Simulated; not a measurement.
The system is LaTe.

```
La Te
1.0
     0.00000    3.21800    3.21800
     3.21800    0.00000    3.21800
     3.21800    3.21800    0.00000
La Te
1 1
Direct
  0.00000 0.00000 0.00000
  0.50000 0.50000 0.50000
```

| Property | Result |
| --- | --- |
| Program | unnamed code |
| Task | relaxation of cell and atoms |
| Functional | BLYP |
| Potentials or basis | all-electron LAPW, scalar-relativistic |
| Basis error allowed | 0.001 eV/atom |
| k mesh | 7 × 7 × 7 |
| Occupations | fermi-dirac, width 0.05 eV |
| Spin | no spin polarisation |

At the start: volume 33.32 Å³/atom.

**Question.** How do energy, volume and symmetry change on relaxing?

**Answer.** Over 5 steps the energy falls by 44.5 meV/atom and the volume is 36.43 Å³/atom (+9.3 %); space group Fm-3m (No. 225, to 0.05 Å).

The path:
| step | energy change (eV) | largest force (eV/Å) | volume (Å³) |
| --- | --- | --- | --- |
| 1 | 0.0000 | 0.0000 | 66.65 |
| 2 | -0.0556 | 0.0000 | 77.14 |
| 3 | -0.0881 | 0.0000 | 73.46 |
| 4 | -0.0890 | 0.0000 | 72.86 |
| 5 | -0.0890 | 0.0000 | 72.86 |

Final structure:
```
La Te
1.0
     0.00000    3.31505    3.31505
     3.31505    0.00000    3.31505
     3.31505    3.31505    0.00000
La Te
1 1
Direct
  0.00000 0.00000 0.00000
  0.50000 0.50000 0.50000
```

Timing: the BLYP cell relaxation behind this (2 atoms in its input) needed 16 s of wall time on 2 threads of Intel Xeon Platinum 8375C (Ice Lake), with a peak memory of 0.33 GiB. The command was `dft run input.yaml --threads 2 --pin off --max-ram 6144MiB --backend cpu --events-out ev --progress --plain --runs-dir out`. The host was shared, so the time is rough. The program was a development build.
